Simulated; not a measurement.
## ZnPt (P4/mmm), generalised stacking fault

All numbers below come from DFT PBE, scalar-relativistic, plane waves, PAW. Settings: plane waves to 420 eV, k-mesh 20×20×6 (Γ-centred), Gaussian smearing 0.15 eV. Spin–orbit coupling is left out, which can shift energies with elements as heavy as these. No spin polarisation. Energies are free energies at this smearing, counted from the undisturbed cell; pressure is positive in compression.

The starting cell (relaxed at this level; it needn't be the usual structure):

```
Zn Pt
1.0
    -2.87732    0.00000    0.00000
     0.00000   -2.87732    0.00000
     0.00000    0.00000   10.57597
Zn Pt
3 3
Cartesian
  -1.4387 -1.4387 0.8812
  -1.4387 -1.4387 4.4065
  -1.4387 -1.4387 7.9318
  0.0000 0.0000 2.6438
  0.0000 0.0000 6.1691
  0.0000 0.0000 9.6945
```

The cut lies on the cell's a–b face, a (0 0 1) plane (indices in the standard cell, whose axes needn't be the Cartesian ones shown) of area 8.28 Å², between layers 1.76 Å apart. Vector c is tilted by f times 1·a − 1·b (length 4.069 Å) with the atoms' Cartesian places fixed: one unrelaxed fault a cell. The cell is metallic on the mesh throughout.

| f | γ (mJ/m²) |
| --- | --- |
| 0.0000 | 0 |
| 0.1667 | 1249 |
| 0.3333 | 7323 |
| 0.5000 | 13112 |

**Question.** Predict the shear traction, the slope of γ along the slip (GPa) at each point.

**Answer.**
| f | shear traction, the slope of γ along the slip (GPa) |
| --- | --- |
| 0.0000 | 0.0 |
| 0.1667 | 46.0 |
| 0.3333 | 125.0 |
| 0.5000 | 0.0 |

Cost: 4 runs of about 17 core-minutes in all, on Arm Neoverse V1 (shared hosts).